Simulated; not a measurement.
Input of a run:

input.yaml

```yaml
crystal:
  lattice:
    - [4.3113997005, 0.0, 0.0]
    - [-2.1556998503, 3.7337816665, 0.0]
    - [0.0, 0.0, 7.08878558]
  atoms:
    - { symbol: In, position: [0.3333333333, 0.6666666667, 0.00058814] }
    - { symbol: In, position: [0.6666666667, 0.3333333333, 0.50058814] }
    - { symbol: As, position: [0.3333333333, 0.6666666667, 0.37491186] }
    - { symbol: As, position: [0.6666666667, 0.3333333333, 0.87491186] }
hamiltonian:
  xc: { exchange: pbe, correlation: pbe, exx: { coeff: 0.25, omega: 0.4 } }
  pseudopotentials: { kind: paw }
kpoints:
  mp_grid: { grid: [4, 4, 2] }
scf:
  occupations: { method: fermi_dirac, width: 0.05 }
output:
  forces: true
  stress: true
  eigenvalues: true
  write_density: true
  write_potential: true
  elf: true
  volumetric_format: npy
```

Potentials or basis: built-in PAW.

The run is started by

```bash
$ dft run input.yaml --threads 2 --pin off --max-ram 5632MiB --backend cpu --events-out ev --progress --plain --runs-dir out
```

Task: Predict the band gap on the k mesh.

Result: 0.15 eV, direct.

Task: What does it give for the largest force?

Result: 0.023 eV/Å.

Task: What does it give for the pressure?

Result: 0.6 GPa.

Stress tensor (GPa, compression positive):
```
0.85 0.00 0.00
0.00 0.85 0.00
0.00 0.00 0.14
```

Caveat: the k mesh is coarse (spacing up to 0.44 Å⁻¹), so the values aren't converged, least of all with exact exchange; spin-orbit coupling is left out, which moves the levels of the heavy elements; the PAW data sets come from PBE, with cores solved anew for the run's functional, which leaves a small shift of forces and pressure; the thresholds are loose for stress.

A run of the calculation behind this (4 atoms in its input) took 48 s of wall time on 2 threads of Intel Xeon Platinum 8259CL (Skylake/Cascade Lake), with a peak memory of 1.2 GiB. The host was shared, so the time is rough. The program was a development build.
